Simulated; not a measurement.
## BiTeBr: band structure with PBEsol

**Measured values to compare with.**

From “Strongly spin-orbit coupled two-dimensional electron gas emerging near the surface of polar semiconductors”, 2012, arxiv:1212.1552, for a bulk crystal of BiTeBr: band gap 0.6 eV (optical).

The system is BiTeBr.

```
CELL_PARAMETERS angstrom
4.30963 0.00000 0.00000
-2.15481 3.73224 0.00000
0.00000 0.00000 6.80777
ATOMIC_POSITIONS crystal
Bi 0.00000 0.00000 0.00615
Te 0.33333 0.66667 0.26093
Br 0.66667 0.33333 0.73292
```

The cell is a database's computed one.

* Program: an electronic-structure code
* Task: band structure
* Functional: PBEsol
* Potentials or basis: all-electron PAW datasets made for the crystal
* Cutoff: 240 eV (chosen from the basis error)
* k mesh: 7 × 7 × 4
* Occupations: fermi-dirac, width 0.05 eV
* Spin: no spin polarisation

| Item | Value |
| --- | --- |
| Pressure | -1.1 GPa |
| Largest force | 0.111 eV/Å |
| Band gap on the k mesh | 1.22 eV, direct |
| Band gap along the path | 1.17 eV, indirect (least direct gap 1.22 eV) |

Forces on the atoms (eV/Å):
```
Bi   0.000  0.000 -0.034
Te   0.000  0.000 -0.076
Br   0.000  0.000  0.111
```

Stress tensor (GPa, compression positive):
```
-1.10  0.00  0.00
 0.00 -1.10  0.00
 0.00  0.00 -1.00
```

Levels at the corners of the path, in eV from the valence-band top:
| point | band 11 | band 12 | band 13 | band 14 | band 15 | band 16 | band 17 | band 18 |
| --- | --- | --- | --- | --- | --- | --- | --- | --- |
| Γ | -1.77 | -0.75 | -0.56 | -0.56 | 1.56 | 2.40 | 2.40 | 6.19 |
| M | -2.71 | -1.94 | -0.93 | -0.61 | 1.94 | 3.04 | 3.97 | 4.78 |
| K | -3.13 | -2.04 | -1.66 | -1.06 | 3.28 | 3.94 | 3.96 | 6.44 |
| Γ | -1.77 | -0.75 | -0.56 | -0.56 | 1.56 | 2.40 | 2.40 | 6.19 |
| A | -1.79 | -0.47 | -0.47 | -0.05 | 1.17 | 2.23 | 2.23 | 6.19 |
| L | -2.56 | -1.50 | -1.24 | -1.08 | 2.55 | 2.88 | 3.46 | 5.48 |
| H | -3.42 | -1.22 | -0.82 | -0.48 | 2.24 | 3.11 | 3.50 | 7.09 |
| A | -1.79 | -0.47 | -0.47 | -0.05 | 1.17 | 2.23 | 2.23 | 6.19 |

It took 29 s on 2 threads of Arm Neoverse V1, on a shared host, peak memory 0.85 GiB.

Against the measured gap of BiTeBr, 0.6 eV (optical; quoted in “Strongly spin-orbit coupled two-dimensional electron gas emerging near the surface of polar semiconductors”, 2012, arxiv:1212.1552), the calculated 1.17 eV is off by +0.57 eV. Spin-orbit coupling on Bi, Br, Te is left out. The value is that of PBEsol, without temperature or zero-point motion. The cell is a database's relaxed one, not the measured one, which moves gaps too.

Caveat: spin-orbit coupling is left out, which as a rule narrows the gap of such compounds by several tenths of an eV; this functional lacks dispersion, which binds the layers, so the pressure and a relaxed spacing across them are unreliable.
